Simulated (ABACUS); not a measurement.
# TiClO (Pmmn) in ABACUS: notebook

One crystal, TiClO, is run at these levels: SOGGA, r2SCAN, LDA, PBE; tasks: single point.

Everything below comes from runs of ABACUS 3.10.1. Logs are shortened: lines on timing, memory, paths and dates and some standing lists are left out, and cuts for length are marked.

## Step 1: The crystal as given

It takes space group Pmmn (No. 59, orthorhombic). The conventional cell has a = 3.380 Å, b = 3.790 Å, c = 8.030 Å, α = 90.00°, β = 90.00°, γ = 90.00°. Ti (site symmetry mm2) is surrounded by 2 O at 1.95 Å. Cl (site symmetry mm2) has 2 Ti at 2.32 Å as nearest neighbours. Around O (site symmetry mm2) lie 2 Ti at 1.95 Å.

## Step 2: Single point, SOGGA

Input file INPUT:

```
INPUT_PARAMETERS
suffix              TiClO
calculation         scf
basis_type          lcao
pseudo_dir          ./
orbital_dir         ./
latname             so
symmetry            1
dft_functional      GGA_X_SOGGA+GGA_C_PBE
ecutwfc             100
pseudo_rcut         7
nspin               1
nbands              30
ks_solver           genelpa
smearing_method     fd
smearing_sigma      0.00367493
scf_thr             1e-07
scf_nmax            100
mixing_type         broyden
mixing_beta         0.7
cal_force           1
cal_stress          1
out_mul             1
```

Input file STRU:

```
ATOMIC_SPECIES
Ti 47.8670 Ti_ONCV_PBE-1.2.upf
Cl 35.4500 Cl_ONCV_PBE-1.2.upf
O 15.9990 O_ONCV_PBE-1.2.upf

NUMERICAL_ORBITAL
Ti_confined-atom_7au_3s2p2d1f.orb
Cl_confined-atom_7au_2s2p1d.orb
O_confined-atom_6au_2s2p1d.orb

LATTICE_CONSTANT
6.3872743012

LATTICE_PARAMETERS
1.1213017751 2.3757396450

ATOMIC_POSITIONS
Direct

Ti
0.0
2
0.5000000000 0.0000000000 0.8780000000 1 1 1
0.0000000000 0.5000000000 0.1220000000 1 1 1

Cl
0.0
2
0.0000000000 0.0000000000 0.6800000000 1 1 1
0.5000000000 0.5000000000 0.3200000000 1 1 1

O
0.0
2
0.0000000000 0.0000000000 0.0650000000 1 1 1
0.5000000000 0.5000000000 0.9350000000 1 1 1
```

Input file KPT:

```
K_POINTS
0
Gamma
8 7 4 0 0 0
```

Potentials or basis: SG15 ONCV 1.2 PBE, DZP LCAO (the cutoffs set its grid).

Launch:

```console
$ OMP_NUM_THREADS=1 mpirun -np 4 abacus > log
```

running log:

```text
ABACUS v3.10.1

               Atomic-orbital Based Ab-initio Computation at UStc

 ------------------------------------------------------------------------------------

 READING GENERAL INFORMATION
                           global_out_dir = OUT.TiClO/
                           global_in_card = INPUT
                               pseudo_dir = ./
                              orbital_dir = ./
                                    DSIZE = 4
                                    GSIZE = 1

 READING UNITCELL INFORMATION
                                    ntype = 3
                  lattice constant (Bohr) = 6.38727
              lattice constant (Angstrom) = 3.38

 READING ATOM TYPE 1
                               atom label = Ti
                      L=0, number of zeta = 3
                      L=1, number of zeta = 2
                      L=2, number of zeta = 2
                      L=3, number of zeta = 1
             number of atom for this type = 2

 READING ATOM TYPE 2
                               atom label = Cl
                      L=0, number of zeta = 2
                      L=1, number of zeta = 2
                      L=2, number of zeta = 1
             number of atom for this type = 2

 READING ATOM TYPE 3
                               atom label = O
                      L=0, number of zeta = 2
                      L=1, number of zeta = 2
                      L=2, number of zeta = 1
             number of atom for this type = 2

                        TOTAL ATOM NUMBER = 6
DIRECT COORDINATES
    atom                   x                   y                   z     mag                  vx                  vy                  vz
taud_Ti1            0.5000000000        0.0000000000        0.8780000000  0.0000        0.0000000000        0.0000000000        0.0000000000
taud_Ti2            0.0000000000        0.5000000000        0.1220000000  0.0000        0.0000000000        0.0000000000        0.0000000000
taud_Cl1            0.0000000000        0.0000000000        0.6800000000  0.0000        0.0000000000        0.0000000000        0.0000000000
taud_Cl2            0.5000000000        0.5000000000        0.3200000000  0.0000        0.0000000000        0.0000000000        0.0000000000
taud_O1            0.0000000000        0.0000000000        0.0650000000  0.0000        0.0000000000        0.0000000000        0.0000000000
taud_O2            0.5000000000        0.5000000000        0.9350000000  0.0000        0.0000000000        0.0000000000        0.0000000000

                          Volume (Bohr^3) = 694.174
                             Volume (A^3) = 102.866

 Lattice vectors: (Cartesian coordinate: in unit of a_0)
                   +1                  +0                  +0
                   +0             +1.1213                  +0
                   +0                  +0            +2.37574
 Reciprocal vectors: (Cartesian coordinate: in unit of 2 pi/a_0)
                   +1                  -0                  +0
                   -0           +0.891821                  -0
                   +0                  -0           +0.420922
 The esolver type has been set to : ksdft_lcao

                PAO radial cut off (Bohr) = 7

 Read in pseudopotential file is Ti_ONCV_PBE-1.2.upf
                     pseudopotential type = NC
          exchange-correlation functional = PBE
                 nonlocal core correction = 0
                        valence electrons = 12
                                     lmax = 2
                           number of zeta = 0
                     number of projectors = 6
                           L of projector = 0
                           L of projector = 0
                           L of projector = 1
                           L of projector = 1
                           L of projector = 2
                           L of projector = 2
 XC functional updated to : GGA_X_SOGGA+GGA_C_PBE
          exchange-correlation functional = GGA_X_SOGGA+GGA_C_PBE
                PAO radial cut off (Bohr) = 7

 Read in pseudopotential file is Cl_ONCV_PBE-1.2.upf
                     pseudopotential type = NC
          exchange-correlation functional = PBE
                 nonlocal core correction = 0
                        valence electrons = 7
                                     lmax = 1
                           number of zeta = 0
                     number of projectors = 4
                           L of projector = 0
                           L of projector = 0
                           L of projector = 1
                           L of projector = 1
 XC functional updated to : GGA_X_SOGGA+GGA_C_PBE
          exchange-correlation functional = GGA_X_SOGGA+GGA_C_PBE
                PAO radial cut off (Bohr) = 7

 Read in pseudopotential file is O_ONCV_PBE-1.2.upf
                     pseudopotential type = NC
[... 122 lines left out ...]
(for k-lattice: )
                             BRAVAIS TYPE = 8
                     BRAVAIS LATTICE NAME = 08. Orthorhombic P(simple)
                                    ibrav = 8
                       right hand lattice = 1
                        ROTATION MATRICES = 8
                               nkstot_ibz = 60
K-POINTS REDUCTION ACCORDING TO SYMMETRY
     IBZ    DIRECT_X    DIRECT_Y    DIRECT_Z  WEIGHT  ibz2bz
       1  0.00000000  0.00000000  0.00000000  0.0045       0
       2  0.12500000  0.00000000  0.00000000  0.0089       1
       3  0.25000000  0.00000000  0.00000000  0.0089       2
       4  0.37500000  0.00000000  0.00000000  0.0089       3
       5  0.50000000  0.00000000  0.00000000  0.0045       4
       6  0.00000000  0.14285714  0.00000000  0.0089       8
[... 22 lines left out ...]
      29  0.37500000  0.14285714  0.25000000  0.0357      67
      30  0.50000000  0.14285714  0.25000000  0.0179      68
[... 30 further k points ...]

                               nkstot now = 60
[... K-POINTS DIRECT COORDINATES: 60 rows ...]

           k-point number in this process = 60
       minimum distributed K point number = 60
[... stars of the k points ...]

[... K-POINTS CARTESIAN COORDINATES: 60 rows ...]

[... K-POINTS DIRECT COORDINATES: 60 rows ...]

 SETUP PLANE WAVES FOR WAVE FUNCTIONS
     energy cutoff for wavefunc (unit:Ry) = 100
              fft grid for wave functions = [ 45, 45, 100 ]
                    number of plane waves = 14143
                         number of sticks = 413

 PARALLEL PW FOR WAVE FUNCTIONS
     PROC   COLUMNS(POT)             PW
        1            103           3535
        2            103           3535
        3            104           3540
        4            103           3533
 --------------- sum -------------------
        4            413          14143

 SET NONLOCAL PSEUDOPOTENTIAL PROJECTORS
 SET NONLOCAL PSEUDOPOTENTIAL PROJECTORS
 SET NONLOCAL PSEUDOPOTENTIAL PROJECTORS
 max number of nonlocal projetors among all species is 6

 -------------------------------------------
 SELF-CONSISTENT
 -------------------------------------------

 SETUP SEARCHING RADIUS FOR PROGRAM TO SEARCH ADJACENT ATOMS
                  longest orb rcut (Bohr) = 7
   longest nonlocal projector rcut (Bohr) = 3.3
                     search radius (Bohr) = 20.6
              searching radius is (Bohr)) = 20.6
         searching radius unit is (Bohr)) = 6.39
                         PeriodicBoundary = 1
                        Radius(unit:lat0) = 3.23
                                   glayer = [ 5, 4, 3 ]
                             glayer_minus = [ 4, 3, 2 ]

Find the coordinate range of the input atom(unit:lat0).
                                  min_tau = [ -4, -3.36, -4.6 ]
                                  max_tau = [ 4.5, 3.92, 6.97 ]
                                BoxNumber = [ 9, 7, 5 ]

 SETUP EXTENDED REAL SPACE GRID FOR GRID INTEGRATION
                          real space grid = [ 45, 45, 100 ]
                 big cell numbers in grid = [ 9, 9, 20 ]
             meshcell numbers in big cell = [ 5, 5, 5 ]
                        extended fft grid = [ 10, 9, 10 ]
                dimension of extened grid = [ 30, 28, 41 ]
                            UnitCellTotal = 60
              Atom number in sub-FFT-grid = 6
    Local orbitals number in sub-FFT-grid = 104
                                ParaV.nnr = 83494
                                 init_chg = atomic

 LCAO ALGORITHM --------------- ION=   1  ELEC=   1--------------------------------

 Density error is 0.097108791727
----------------------------------------------------------
     Energy           Rydberg                 eV
----------------------------------------------------------
 E_KohnSham     -354.0712221118      -4817.3861185447
 E_Harris       -353.5527156862      -4810.3314767069
 E_Fermi        0.6658167714         9.0589019154
----------------------------------------------------------
[... 124 lines left out ...]
 Density error is 5.23605409971e-08
----------------------------------------------------------
     Energy           Rydberg                 eV
----------------------------------------------------------
 E_KohnSham     -354.6479610542      -4825.2330544189
 E_KS(sigma->0) -354.6460235353      -4825.2066931215
 E_Harris       -354.6479609973      -4825.2330536447
 E_band         -38.1140469588       -518.5682124787
 E_one_elec     -301.4662775561      -4101.6591296125
 E_Hartree      166.5785263896       2266.4171233417
 E_xc           -53.2740734686       -724.8309548441
 E_Ewald        -166.4822613812      -2265.1073707091
 E_entropy(-TS) -0.0038750379        -0.0527225949
 E_descf        0.0000000000         0.0000000000
 E_exx          0.0000000000         0.0000000000
 E_Fermi        0.6159574553         8.3805311182
----------------------------------------------------------

 charge density convergence is achieved
 final etot is -4825.2330544 eV
 EFERMI = 8.3805311182 eV

 STATE ENERGY(eV) AND OCCUPATIONS    NSPIN == 1
 1/60 kpoint (Cartesian) = 0.0000 0.0000 0.0000 (2922 pws)
       1       -50.0985     0.00892857
       2       -50.0684     0.00892857
       3       -26.5191     0.00892857
       4       -26.4194     0.00892857
       5       -26.2995     0.00892857
       6       -26.2198     0.00892857
[... 182 lines left out ...]
      29        9.33420    9.29673e-11
      30        9.36700    4.82463e-11

[... levels at 54 further k points ...]

 correction force for each atom along direction 1 is -1.50815e-07
 correction force for each atom along direction 2 is 4.67325e-08
 correction force for each atom along direction 3 is 1.19513e-05
------------------------------------------------------------------------------------------
 TOTAL-FORCE (eV/Angstrom)
------------------------------------------------------------------------------------------
                       Ti1         0.0000000000         0.0000000000         2.0826286515
                       Ti2         0.0000000000         0.0000000000        -2.0826286515
                       Cl1         0.0000000000         0.0000000000        -1.2306683660
                       Cl2         0.0000000000         0.0000000000         1.2306683660
                        O1         0.0000000000         0.0000000000        -0.2748448862
                        O2         0.0000000000         0.0000000000         0.2748448862
------------------------------------------------------------------------------------------

----------------------------------------------------------------
 TOTAL-STRESS (KBAR)
----------------------------------------------------------------
       -41.2303263638         0.0000000000         0.0000000000
         0.0000000000       -16.0660605831         0.0000000000
         0.0000000000         0.0000000000        31.5913292953
----------------------------------------------------------------
 TOTAL-PRESSURE: -8.568353 KBAR

 --------------------------------------------
 !FINAL_ETOT_IS -4825.2330544189471766 eV
 --------------------------------------------
```

Run time: 11 s. Hardware: 4 MPI ranks of AMD EPYC 9R45 (Zen 5), shared host; peak memory 0.6 GiB.

What came out:

- Free energy: -4825.2331 eV
- Pressure: -0.9 GPa
- Largest force: 2.083 eV/Å
- Band gap on the k mesh: none (metal or under the smearing width)
- Mulliken charges: Ti +0.82; Cl -0.19; O -0.63 e

Forces in eV/Å, atoms in the order of the input:
```
Ti   0.000  0.000  2.083
Ti   0.000  0.000 -2.083
Cl   0.000  0.000 -1.231
Cl   0.000  0.000  1.231
O    0.000  0.000 -0.275
O    0.000  0.000  0.275
```

Stress tensor (GPa, compression positive):
```
-4.12  0.00  0.00
 0.00 -1.61  0.00
 0.00  0.00  3.16
```

Caveat: the atomic orbitals were generated for these runs and aren't a published set; Mulliken charges move with the basis; the potentials were made for another functional, which shifts forces and pressure; the cell's inner coordinates are idealised or old, which leaves forces on the atoms; the basis of atomic orbitals isn't converged, which shifts pressures, moduli and gaps; semilocal functionals often make such compounds metallic where correlation or magnetic order opens a gap, which also shifts bond lengths.

## Step 3: Single point, r2SCAN

INPUT: that of step 2 with these lines changed.

```diff
@@ -8,3 +8,3 @@
 symmetry            1
-dft_functional      GGA_X_SOGGA+GGA_C_PBE
+dft_functional      MGGA_X_R2SCAN+MGGA_C_R2SCAN
 ecutwfc             100
@@ -22,2 +22,3 @@
 cal_stress          1
+mixing_tau          1
 out_mul             1
```

STRU is that of step 2.

KPT is that of step 2.

Potentials or basis: SG15 ONCV 1.2 PBE, DZP LCAO (the cutoffs set its grid).

Launch:

```console
$ OMP_NUM_THREADS=1 mpirun -np 4 abacus > log
```

It took 31 s on 4 MPI ranks of AMD EPYC 9R45 (Zen 5), shared host; peak memory 0.6 GiB.

Results (log left out):

```
Free energy            : -4841.8281 eV
Pressure               : 1.0 GPa
Largest force          : 1.940 eV/Å
Band gap on the k mesh : none (metal or under the smearing width)
Mulliken charges       : Ti +1.21; Cl -0.32; O -0.89 e
```

Forces in eV/Å, atoms in the order of the input:
```
Ti   0.000  0.000  1.940
Ti   0.000  0.000 -1.940
Cl   0.000  0.000 -1.468
Cl   0.000  0.000  1.468
O    0.000  0.000 -0.349
O    0.000  0.000  0.349
```

Stress tensor (GPa, compression positive):
```
-1.72  0.00  0.00
 0.00 -0.65  0.00
 0.00  0.00  5.26
```

Levels at points of the mesh, in eV from the Fermi level:
| k point | band 21 | band 22 | band 23 | band 24 | band 25 | band 26 | band 27 | band 28 |
| --- | --- | --- | --- | --- | --- | --- | --- | --- |
| (0.00, 0.00, 0.00) | -5.00 | -4.90 | -4.73 | -4.35 | -0.61 | -0.37 | -0.17 | 0.48 |
| (0.50, 0.00, 0.00) | -5.02 | -5.02 | -4.72 | -4.72 | 0.07 | 0.07 | 0.65 | 0.65 |
| (0.00, 0.00, 0.50) | -5.15 | -4.96 | -4.90 | -4.38 | -0.58 | -0.37 | -0.18 | 0.48 |
| (0.50, 0.00, 0.50) | -5.07 | -5.07 | -4.72 | -4.72 | 0.08 | 0.08 | 0.65 | 0.65 |

Caveat: the atomic orbitals were generated for these runs and aren't a published set; Mulliken charges move with the basis; the potentials were made for another functional, which shifts forces and pressure; the cell's inner coordinates are idealised or old, which leaves forces on the atoms; the basis of atomic orbitals isn't converged, which shifts pressures, moduli and gaps; semilocal functionals often make such compounds metallic where correlation or magnetic order opens a gap, which also shifts bond lengths.

## Step 4: Single point, LDA

Input file INPUT:

```
INPUT_PARAMETERS
suffix              TiClO
calculation         scf
basis_type          pw
pseudo_dir          ./
symmetry            1
dft_functional      pz
ecutwfc             84
pseudo_rcut         7
nspin               1
nbands              36
ks_solver           dav
smearing_method     fd
smearing_sigma      0.00367493
scf_thr             1e-08
scf_nmax            100
mixing_type         broyden
mixing_beta         0.7
cal_force           1
cal_stress          1
out_chg             1
out_pot             2
out_elf             1
```

Input file STRU:

```
ATOMIC_SPECIES
Ti 47.8670 Ti.upf
Cl 35.4500 Cl.upf
O 15.9990 O.upf

LATTICE_CONSTANT
1.8897261246

LATTICE_VECTORS
3.3800000000 0.0000000000 0.0000000000
0.0000000000 3.7900000000 0.0000000000
0.0000000000 0.0000000000 8.0300000000

ATOMIC_POSITIONS
Direct

Ti
0.0
2
0.5000000000 0.0000000000 0.8780000000 1 1 1
0.0000000000 0.5000000000 0.1220000000 1 1 1

Cl
0.0
2
0.0000000000 0.0000000000 0.6800000000 1 1 1
0.5000000000 0.5000000000 0.3200000000 1 1 1

O
0.0
2
0.0000000000 0.0000000000 0.0650000000 1 1 1
0.5000000000 0.5000000000 0.9350000000 1 1 1
```

Input file KPT:

```
K_POINTS
0
Gamma
6 6 3 0 0 0
```

Potentials or basis: PseudoDojo NC SR 0.4.1 LDA standard, plane waves.

Launch:

```console
$ OMP_NUM_THREADS=1 mpirun -np 4 abacus > log
```

running log:

```text
ABACUS v3.10.1

               Atomic-orbital Based Ab-initio Computation at UStc

 ------------------------------------------------------------------------------------

 READING GENERAL INFORMATION
                           global_out_dir = OUT.TiClO/
                           global_in_card = INPUT
                               pseudo_dir = ./
                              orbital_dir =
                                    DSIZE = 4
                                    GSIZE = 1

 READING UNITCELL INFORMATION
                                    ntype = 3
                  lattice constant (Bohr) = 1.88973
              lattice constant (Angstrom) = 1

 READING ATOM TYPE 1
[... 691 lines left out ...]
      35        12.2140    3.26845e-39
      36        13.6629    8.49603e-52

[... levels at 26 further k points ...]

------------------------------------------------------------------------------------------
 TOTAL-FORCE (eV/Angstrom)
------------------------------------------------------------------------------------------
                       Ti1         0.0000000000         0.0000000000         1.9312096945
                       Ti2         0.0000000000         0.0000000000        -1.9312096945
                       Cl1         0.0000000000         0.0000000000        -0.8239415039
                       Cl2         0.0000000000         0.0000000000         0.8239415039
                        O1         0.0000000000         0.0000000000        -0.2437595324
                        O2         0.0000000000         0.0000000000         0.2437595324
------------------------------------------------------------------------------------------

----------------------------------------------------------------
 TOTAL-STRESS (KBAR)
----------------------------------------------------------------
       -81.7305915928         0.0000000000         0.0000000000
         0.0000000000       -72.2312121666         0.0000000000
         0.0000000000         0.0000000000        -7.6528145984
----------------------------------------------------------------
 TOTAL-PRESSURE: -53.871539 KBAR

 --------------------------------------------
 !FINAL_ETOT_IS -5029.8408505876104755 eV
 --------------------------------------------
```

Wall time 40 s (4 MPI ranks of Intel Xeon 6975P-C (Granite Rapids), shared host); peak memory 0.52 GiB.

Results:

```
Free energy            : -5029.8409 eV
Pressure               : -5.4 GPa
Largest force          : 1.931 eV/Å
Band gap on the k mesh : none (metal or under the smearing width)
```

Forces in eV/Å, atoms in the order of the input:
```
Ti   0.000  0.000  1.931
Ti   0.000  0.000 -1.931
Cl   0.000  0.000 -0.824
Cl   0.000  0.000  0.824
O    0.000  0.000 -0.244
O    0.000  0.000  0.244
```

Caveat: the cell's inner coordinates are idealised or old, which leaves forces on the atoms; semilocal functionals often make such compounds metallic where correlation or magnetic order opens a gap, which also shifts bond lengths.

[end of part 1 of 2]
